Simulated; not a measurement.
**Electric field gradients in RbSn2Br5**

The cell is a computed structure from the Materials Project (it need not be an observed phase), taken as it stands.

```xyz
16
Lattice="-4.2362 4.2362 7.5478 4.2362 -4.2362 7.5478 4.2362 4.2362 -7.5478" Properties=species:S:1:pos:R:3 pbc="T T T"
Rb    0.0000    0.0000    3.7739
Rb    0.0000    0.0000   11.3217
Sn    2.6985    1.5377    0.0000
Sn    2.6985   -1.5377    7.5478
Sn    1.5377    2.6985    7.5478
Sn    1.5377    5.7739    0.0000
Br    1.3817    2.8544    2.0044
Br    5.6179    1.3817    2.0044
Br    2.8544    1.3817    5.5434
Br    2.8544    1.3817    9.5523
Br   -1.3817    2.8544    9.5523
Br   -1.3817    2.8544    5.5434
Br    1.3817    2.8544   -2.0044
Br    0.0000    0.0000    0.0000
Br    5.6179    1.3817   -2.0044
Br    0.0000    0.0000    7.5478
```

Atom numbers follow the list; atoms alike are taken as one site, whose name carries the number of the first.

Computed with an electronic-structure code: DFT, PBE, plane waves and PAW, scalar-relativistic, 420 eV cutoff, Γ-centred 5×5×5 k-points, Fermi–Dirac smearing 0.02 eV.

V_zz is the principal component of the electric field gradient with the largest magnitude, η = (V_xx − V_yy)/V_zz and C_Q = eQV_zz/h.

Rb-85: I = 5/2, Q = 276.0 mb; 81Br: I = 3/2, Q = 257.9 mb. Q values from Pyykkö, Mol. Phys. 116, 1328 (2018).

```csv
site,atoms (order as listed),first shell,V_zz (10²¹ V/m²),η,C_Q (MHz)
Rb,"1, 2",10 Br at 3.63–3.77 Å,0.35,0.00,2.35
Sn,"3, 4, 5, 6",4 Br at 2.74–3.11 Å; also 4 Br at 3.54 Å,14.23,0.52,–
Br7,"7, 8, 9, 10, 11, 12, …",1 Sn at 2.74 Å,18.95,0.07,118
Br14,"14, 16",4 Sn at 3.11 Å,-21.7,0.00,-135
```

An axis of threefold or higher order runs through Rb and Br14, so V_zz lies along it and η is zero. At Br7 V_zz points along its bond to Sn (within 3°).

Sn has no stable isotope with a ground-state quadrupole moment in the table, so no C_Q is given.

Without spin–orbit coupling (the program notes it for Rb and Sn) the gradients can shift by some per cent, and by up to a factor of two, as the program warns.

Time and hardware: the run behind this (16 atoms in its input) took 1.8 min of wall time on one thread of Arm Neoverse V1. Command: `dft run input.yaml --threads 1 --pin off --max-ram 2560MiB --backend cpu --events-out ev --progress --plain --runs-dir out`. The host was shared with other jobs. The program was a development build.
